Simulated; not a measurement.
CuCl: frozen-core PAW against all-electron methods

```xyz
4
Lattice="3.9100 0.0000 0.0000 -1.9550 3.3862 0.0000 0.0000 0.0000 6.3558" Properties=species:S:1:pos:R:3 pbc="T T T"
Cu    0.0000    2.2574    0.0000
Cu    1.9550    1.1287    3.1779
Cl    0.0000    2.2574    2.4470
Cl    1.9550    1.1287    5.6249
```

Atom numbers follow the list: Cu1, Cu2, Cl3, Cl4.

The conventional cell has a = 3.910 Å, b = 3.910 Å, c = 6.356 Å, α = 90.00°, β = 90.00°, γ = 120.00°. Around Cu (atom 1) lie 4 Cl at 2.37 to 2.45 Å. Cl (atom 3) is surrounded by 4 Cu at 2.37 to 2.45 Å.

The cell comes from COD entry 9008865, which wasn't checked; take it as a given geometry. The listed cell was then made from it by scaling, straining or moving an atom.

Methods: DFT, PBEsol, PAW with the program's default frozen-core files, scalar-relativistic; DFT, PBEsol, all-electron PAW with datasets made for the crystal, scalar-relativistic; DFT, PBEsol, all-electron LAPW, scalar-relativistic.

For PAW: a Γ-centred 12×12×7 k mesh, Fermi–Dirac smearing of 0.03 eV, cutoff 420 eV, no spin polarisation; the PAW files were made with PBE, and the program remakes their frozen cores for this functional. The crystal-made all-electron datasets (AE datasets) take a cutoff of 280 eV at this cell. LAPW targets a basis error of 1 meV/atom. The runs share mesh, smearing and spin set-up. Plane-wave (PAW) pressures include the program's estimate of the Pulay term.

Stress and pressure are positive in compression.

```json
{"quantity": "pressure (GPa)", "PAW": "-5.66", "AE datasets": "-5.64", "LAPW": "-5.64"}
{"quantity": "stress xx (GPa)", "PAW": "-5.72", "AE datasets": "-5.70", "LAPW": "-5.70"}
{"quantity": "stress zz (GPa)", "PAW": "-5.53", "AE datasets": "-5.51", "LAPW": "-5.51"}
{"quantity": "force on Cu1, z (eV/Å)", "PAW": "0.034", "AE datasets": "0.033", "LAPW": "0.033"}
{"quantity": "force on Cl3, z (eV/Å)", "PAW": "-0.034", "AE datasets": "-0.033", "LAPW": "-0.033"}
{"quantity": "band gap (eV)", "PAW": "0.350", "AE datasets": "0.353", "LAPW": "0.353"}
{"quantity": "field gradient Vzz at Cu1 (10²¹ V/m²)", "PAW": "0.72", "AE datasets": "0.71", "LAPW": "–"}
{"quantity": "field gradient Vzz at Cl3 (10²¹ V/m²)", "PAW": "-1.05", "AE datasets": "-1.05", "LAPW": "–"}
```

PAW's pressure differs from the LAPW value by -0.02 GPa.

Time and hardware: 3 timed runs behind this (inputs of 4 atoms) took 18 s to 1.7 min of wall time each, on one thread of Intel Xeon Platinum 8488C (Sapphire Rapids). Launch command: `dft run input.yaml --threads 1 --pin off --max-ram 6144MiB --backend cpu --events-out ev --progress --plain --runs-dir out`. The hosts were shared, and the program was a development build.
